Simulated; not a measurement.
# Energy ranking of CoSn2 structures

All numbers below come from DFT PBE, scalar-relativistic, plane waves, PAW. Settings: cutoff 420 eV, Γ-centred meshes spaced at most about 0.3 Å⁻¹, and about 0.25 Å⁻¹ or finer for metals (2π included), Gaussian smearing. Spin is collinear in cells that carry moments; the others ran without spin or lost their moments.

Formation energies are uncorrected and refer to the elements' standard structures at the same level. The references include grey tin.

Temperature and zero-point effects are left out. Larger cells and other orderings weren't all tried, so the list isn't exhaustive. The k mesh leaves some 4 meV/atom of noise in the energy of each metallic cell. A magnetic state wasn't ruled out in cells without spin, among them I4/mcm. Another magnetic order may lie lower.

Invented guesses and database cells were relaxed alike, and ends that match in structure, energy and magnetic state were merged. ΔE counts from the first row. Coordination counts all near atoms (those within 1.25 times the shortest distance at each site; a plus sign parts nearer from farther groups). The ends were matched against large subsets of the Crystallography Open Database and the Materials Project, so a missing match doesn't prove that a structure is unreported.

| # | reached from | type and space group | atoms | Å³/atom | coordination | ΔE (meV/atom) | gap on mesh (eV) | moments | in databases |
| --- | --- | --- | --- | --- | --- | --- | --- | --- | --- |
| 1 | a cell as deposited in COD | I4/mcm (No. 140) | 6 | 18.6 | Co 10, Sn 11 | 0 | 0.00 | none | COD |
| 2 | random cell | I4/mmm (No. 139) | 6 | 20.5 | Co 9, Sn 10 | 206 | 0.00 | none | no match |
| 3 | random cell | P4/mmm (No. 123) | 3 | 20.3 | Co 8+2, Sn 4+6 | 208 | 0.00 | none | no match |
| 4 | AlB2 type (P6/mmm) | P6/mmm (No. 191) | 3 | 21.9 | Co 2+12, Sn 5+6 | 710 | 0.00 | parallel, 1.9 μB | no match |

The lowest: Space group I4/mcm (No. 140), tetragonal, a = 6.375 Å, c = 5.491 Å. Co is surrounded by 2 Co at 2.75 Å and 8 Sn at 2.75 Å; around Sn lie 4 Co at 2.75 Å, 3 Sn at 2.99–3.14 Å and 8 Sn at 3.36–3.47 Å. Its energy over the elements is −0.04 eV/atom. It is a structure that the Crystallography Open Database (COD) lists.

```
CELL_PARAMETERS angstrom
-3.18751 3.18751 2.74540
3.18751 -3.18751 2.74540
3.18751 3.18751 -2.74540
ATOMIC_POSITIONS crystal
Co 0.25000 0.25000 0.00000
Co 0.75000 0.75000 0.00000
Sn 0.66603 0.16603 0.83206
Sn 0.16603 0.33397 0.50000
Sn 0.33397 0.83397 0.16794
Sn 0.83397 0.66603 0.50000
```

The second: Space group I4/mmm (No. 139), tetragonal, a = 6.177 Å, c = 6.454 Å. Co has 8 Sn at 2.66–2.79 Å and 1 Co at 2.77 Å; Sn has 4 Co at 2.66–2.79 Å, 2 Sn at 2.96 Å and 4 Sn at 3.21–3.23 Å. Counting all near atoms, the first has Co 10, Sn 11 and the second has Co 9, Sn 10. Shaken at random and relaxed again, row 3 came back. Cells without such a test can be saddle points.

```cif
data_structure
_symmetry_space_group_name_H-M 'I4/mmm'
_symmetry_Int_Tables_number 139
_cell_length_a 6.1768
_cell_length_b 6.1768
_cell_length_c 6.4537
_cell_angle_alpha 90.000
_cell_angle_beta 90.000
_cell_angle_gamma 90.000
_cell_volume 246.23
loop_
_atom_site_label
_atom_site_type_symbol
_atom_site_symmetry_multiplicity
_atom_site_Wyckoff_symbol
_atom_site_fract_x
_atom_site_fract_y
_atom_site_fract_z
_atom_site_occupancy
Co1 Co 4 e 0.00000 0.00000 0.78539 1
Sn1 Sn 8 h 0.26004 0.26004 0.00000 1
```

Some structure types and database cells were kept out of the candidates from the start, so a known form may be missing.
